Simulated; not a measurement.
**A family in space group P-3m1**

These are results of an electronic-structure code, DFT, PBE, all-electron LAPW, scalar-relativistic, not measurements.

All cells have space group P-3m1 and are held fixed (conventional cell and sites). Prototypes and MP cells are computed structures that needn't be known or stable phases of these compounds. Gaps are the smallest over the k mesh and a high-symmetry path; Bader charges come from PAW runs of the same cells. Open d or f shells run without spin or U come out metallic where the real compound may not be. Semilocal functionals give too small gaps and can close them; gaps under 0.4 eV may also close off the mesh. Rows with a moment start ferromagnetic; other orders may lie lower, and can open a gap.

No spin–orbit coupling, which matters for the heavy atoms here.

Semilocal functionals without a Hubbard term describe localised f shells poorly; where the shell is localised, the real material differs.

SrCd2Sb2: a = 4.71 Å, b = 4.71 Å, c = 7.82 Å, α = 90.00°, β = 90.00°, γ = 120.00°; Sr 1a (0.000 0.000 0.000), Cd 2d (0.333 0.667 0.631), Sb 2d (0.333 0.667 0.251); 9×9×5 mesh, smearing 0.03 eV, COD 7221362, reported
BaMg2Sb2: a = 4.77 Å, b = 4.77 Å, c = 8.10 Å, α = 90.00°, β = 90.00°, γ = 120.00°; Ba 1a (0.000 0.000 0.000), Mg 2d (0.333 0.667 0.625), Sb 2d (0.333 0.667 0.268); 8×8×4 mesh, smearing 0.05 eV, COD 7221202, reported
EuMg2Sb2: a = 4.70 Å, b = 4.70 Å, c = 7.72 Å, α = 90.00°, β = 90.00°, γ = 120.00°; Eu 1a (0.000 0.000 0.000), Mg 2d (0.333 0.667 0.631), Sb 2d (0.667 0.333 0.747); 7×7×4 mesh, smearing 0.05 eV, COD 7222675, reported
SrMg2Sb2: a = 4.70 Å, b = 4.70 Å, c = 7.83 Å, α = 90.00°, β = 90.00°, γ = 120.00°; Sr 1a (0.000 0.000 0.000), Mg 2d (0.333 0.667 0.629), Sb 2d (0.333 0.667 0.257); 8×8×4 mesh, smearing 0.03 eV, COD 7221201, reported
CaCd2Sb2: a = 4.65 Å, b = 4.65 Å, c = 7.60 Å, α = 90.00°, β = 90.00°, γ = 120.00°; Ca 1a (0.000 0.000 0.000), Cd 2d (0.333 0.667 0.630), Sb 2d (0.333 0.667 0.239); 9×9×5 mesh, smearing 0.08 eV, COD 7221360, reported
CaZn2Sb2: a = 4.44 Å, b = 4.44 Å, c = 7.46 Å, α = 90.00°, β = 90.00°, γ = 120.00°; Ca 1a (0.000 0.000 0.000), Zn 2d (0.333 0.667 0.631), Sb 2d (0.333 0.667 0.257); 7×7×4 mesh, smearing 0.05 eV, COD 7221359, reported

| compound | P (GPa) | gap (eV) | cell moment (μB) | Bader charges (e) |
| --- | --- | --- | --- | --- |
| SrCd2Sb2 | 2.0 | 0.05 | unpolarised run | Sr +1.36, Cd +0.27, Sb -0.95 |
| EuMg2Sb2 | 0.4 | none | 7.0 | Eu +1.30, Mg +1.48, Sb -2.12 |
| SrMg2Sb2 | 1.1 | 0.98 | unpolarised run | Sr +1.37, Mg +1.48, Sb -2.16 |
| CaCd2Sb2 | 1.9 | 0.19 | unpolarised run | Ca +1.37, Cd +0.27, Sb -0.96 |
| CaZn2Sb2 | 1.2 | none | unpolarised run | Ca +1.36, Zn +0.31, Sb -0.99 |

Question: Predict the row of BaMg2Sb2 (no spin polarisation).

Answer: P (GPa): 1.2, gap (eV): 0.87, Bader charges (e): Ba +1.25, Mg +1.47, Sb -2.09.

Run times: 12 timed runs behind this (inputs of 5 atoms) took 27 s to 2.1 min of wall time each (median 46 s), on 2 threads of Arm Neoverse V1 (where recorded). Some hosts were shared, and the program was a development build.
